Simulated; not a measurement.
BCl3 on a (100) slab of Ti (Fm-3m (No. 225)), 4 planes, outer planes Ti (top) and Ti (bottom), 1 a cell of 32.6 Å², relaxed and still whole (its atoms last):

```
Ti B Cl
1.0
     5.71028    0.00000    0.00000
     0.00000    5.71028    0.00000
     0.00000    0.00000   26.68167
Ti B Cl
16 1 3
Cartesian
  1.4276 1.4276 8.0000
  1.4276 4.2827 8.0000
  4.2827 1.4276 8.0000
  4.2827 4.2827 8.0000
  2.8551 2.8551 10.0189
  2.8551 0.0000 10.0189
  0.0000 2.8551 10.0189
  0.0000 0.0000 10.0189
  4.2827 4.2827 12.1248
  4.2827 1.4276 12.1077
  1.4276 4.2827 12.1076
  1.4276 1.4276 12.0598
  0.0655 0.0661 14.0504
  0.0185 2.8369 14.0494
  2.8367 0.0182 14.0494
  2.7896 2.7890 14.0504
  4.2827 4.2827 17.5522
  4.2827 4.2827 15.6790
  5.3925 3.2030 18.3201
  3.1730 5.3625 18.3201
```

Theory: DFT PBE+D3(BJ), scalar-relativistic, plane waves, PAW. Plane waves to 420 eV, a k mesh through Γ of 4×4×1 on the computed 20-atom cell and Gaussian smearing (0.10 eV); no spin polarisation. A dipole correction removes the field between periodic images along c.

It binds with 0.68 eV a molecule against the clean slab and the free molecule (no zero-point or thermal terms); its shortest contact is Cl–Ti 2.62 Å. Take first-order desorption with no barrier to adsorption, no reaction on the face and an assumed prefactor of 10^13 s⁻¹.

(1) How long does a molecule stay at 573 K?

(2) Where does its peak lie in a desorption experiment heated at 1 K/s?

(3) Another start (upright) ends as BCl + Cl + Cl with E_ads = -3.99 eV (negative is bound). What does this add?

Answers

(1) τ = ν⁻¹·exp(E/k_BT) with k_BT = 0.0494 eV: E/k_BT = 13.8, so τ ≈ 1×10^-7 s. At about one hit a site a second (10⁻⁶ mbar) the coverage is near τ × 1 s⁻¹, so a layer needs roughly 1×10^1 mbar.

(2) The peak obeys E/(k_B·T_p²) = (ν/β)·exp(−E/k_BT_p). Solving gives T_p ≈ 247 K (E/k_BT_p = 32.0). An error of 0.1 eV in E moves it by about 36 K, and larger molecules have larger prefactors, which lowers it.

(3) The reacted state lies 3.31 eV below the whole molecule, and a relaxation reached it with no barrier from that start. The whole molecule may then be a precursor, and τ and T_p above hold only if it doesn't react first.

The reference crystal is the fcc form of Ti, which isn't its usual structure.

Wall times, where recorded: PBE+D3(BJ) cell relaxation, 2.9 s; PBE+D3(BJ) single point (3 runs, 4 to 20 atoms), 3.3 to 39 s each; PBE+D3(BJ) relaxation (4 runs, 4 to 20 atoms), 14 s to 42 min each. They ran on 4 threads of various Arm Neoverse and Intel Xeon processors. Launch command of the longest: `dft run input.yaml --threads 4 --pin off --max-ram 10240MiB --backend cpu --events-out ev --progress --plain --runs-dir out`. Each time covers all that its run computed. The hosts were shared, and the program was a development build.
